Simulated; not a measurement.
Input of a run:

input.yaml

```yaml
crystal:
  lattice:
    - [4.3113997005, 0.0, 0.0]
    - [-2.1556998503, 3.7337816665, 0.0]
    - [0.0, 0.0, 7.08878558]
  atoms:
    - { symbol: In, position: [0.3333333333, 0.6666666667, 0.00058814] }
    - { symbol: In, position: [0.6666666667, 0.3333333333, 0.50058814] }
    - { symbol: As, position: [0.3333333333, 0.6666666667, 0.37491186] }
    - { symbol: As, position: [0.6666666667, 0.3333333333, 0.87491186] }
hamiltonian:
  xc:
    exchange: hjs_pbesol
    correlation: pbesol
    exx: { coeff: 0.25, omega: 0.207 }
  pseudopotentials: { kind: paw }
kpoints:
  mp_grid: { grid: [4, 4, 2] }
  band_path:
    path:
      - [[0.0, 0.0, 0.0], [0.5, 0.0, 0.0], [0.3333333333, 0.3333333333, 0.0], [0.0, 0.0, 0.0], [0.0, 0.0, 0.5], [0.5, 0.0, 0.5], [0.3333333333, 0.3333333333, 0.5], [0.0, 0.0, 0.5]]
      - [[0.5, 0.0, 0.5], [0.5, 0.0, 0.0]]
      - [[0.3333333333, 0.3333333333, 0.0], [0.3333333333, 0.3333333333, 0.5]]
    npoints: 4
scf:
  occupations: { method: fermi_dirac, width: 0.05 }
  n_extra_bands: 10
output:
  forces: true
  stress: true
  eigenvalues: true
  fatbands: false
```

Potentials or basis: built-in PAW.

The run is started by

```bash
$ dft run input.yaml --threads 2 --pin off --max-ram 5632MiB --backend cpu --events-out ev --progress --plain --runs-dir out
```

Task: Estimate the pressure.

Result: -1.8 GPa.

Task: Estimate the largest force.

Result: 0.011 eV/Å.

Stress tensor (GPa, compression positive):
```
-1.59  0.00  0.00
 0.00 -1.59  0.00
 0.00  0.00 -2.35
```

Caveat: the k mesh is coarse (spacing up to 0.44 Å⁻¹), so the values aren't converged, least of all with exact exchange; spin-orbit coupling is left out, which moves the levels of the heavy elements; the PAW data sets come from PBE, with cores solved anew for the run's functional, which leaves a small shift of forces and pressure; the thresholds are loose for stress.

Time and hardware: the HSEsol band structure behind this (4 atoms in its input) needed 4.7 min of wall time on 2 threads of Arm Neoverse V1, with a peak memory of 1.1 GiB. The host was shared, so the time is rough. The program was a development build.
